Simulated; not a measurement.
Input and command of a calculation (plane waves; scalar-relativistic PAW potentials unless the input names others):

```yaml
crystal:
  lattice:
    - [0.0, 3.2565492125, 3.2565492125]
    - [3.2565492125, 0.0, 3.2565492125]
    - [3.2565492125, 3.2565492125, 0.0]
  atoms:
    - { symbol: Li, position: [0.25, 0.25, 0.25] }
    - { symbol: Li, position: [0.75, 0.75, 0.75] }
    - { symbol: Li, position: [0.5, 0.5, 0.5] }
    - { symbol: In, position: [0.0, 0.0, 0.0] }
basis:
  ecutwfc: 420
kpoints:
  mp_grid: { grid: [12, 12, 12], kspacing: 0.3 }
hamiltonian:
  xc: lda
scf:
  occupations: { method: gaussian, width: 0.1 }
  max_iter: 50
output:
  forces: true
  eigenvalues: true
  stress: true
```

```bash
dft run input.yaml --threads 1 --pin off --max-ram 1331MiB --backend cpu --events-out ev --progress --plain --runs-dir out
```

Q: Will this input run?

A: The program refuses it, because of a mesh typed together with a spacing (kpoints.mp_grid.kspacing: not typed → 0.3). Without that key it is accepted.

Abridged log:
```
Error: invalid value for `kpoints.mp_grid.kspacing`: mutually exclusive with `grid` — set one or the other
```